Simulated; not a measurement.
Exchange in MnCl2 by functional

```xyz
6
Lattice="1.8430 1.0641 5.8233 -1.8430 1.0641 5.8233 0.0000 -4.2562 11.6467" Properties=species:S:1:pos:R:3 pbc="T T T"
Mn    0.0000    0.0000    0.0000
Cl    0.0000    0.0000    4.3675
Cl    0.0000    0.0000   13.1025
Mn    0.0000   -2.1281    5.8233
Cl    0.0000   -2.1281   10.1908
Cl    0.0000   -2.1281   18.9258
```

The same starts (parallel, antiparallel patterns that fit this cell, and no moments) were run with plane-wave PAW DFT (atoms fixed, collinear spin, no spin-orbit coupling; 7×7×4 Γ-centred mesh, fermi-dirac occupations of width 0.050 eV) at these levels: r2SCAN, 500 eV; r2SCAN with U_eff = 2.7 eV on Mn d (all-electron-ortho-atomic projectors), 500 eV.

Problem. Which order does each level favour, and how strongly?

Solution. The runs give, at zero smearing:

| level | lowest state | mean moment on Mn (μB) | parallel less best compensated antiparallel (meV per Mn) | gain over no moments (meV per Mn) |
| --- | --- | --- | --- | --- |
| r2SCAN | antiparallel, compensated | 4.49 | +2 | 3919 |
| r2SCAN + U | parallel moments | 4.55 | -2 | 5041 |

Site moments are taken in small spheres that don't touch (radius about 0.4 of the atom's shortest bond), so those of the magnetic atoms read low. The two orders aren't resolved at any level: the difference runs from -2 to +2 meV per Mn.

The cell is that of a Crystallography Open Database entry, unchanged but doubled along one cell vector so that moments can oppose. Note on the entry: the entry's cell lengths or inner coordinates differ somewhat from later room-temperature determinations.

Caveats: only orders that fit this cell were tried, so the true order may need a larger cell or canted moments; atoms and cell are held at the entry's values; differences under about 5 meV per magnetic atom weren't tested against a denser mesh or another U, and are taken as unresolved; the U is a value in common use, not computed for this crystal; the state without moments isn't the paramagnet, so the last column is no ordering energy, and a U inflates it; the nearest magnetic atoms form triangles, which frustrates antiparallel coupling, so the true order may be non-collinear or need another cell.
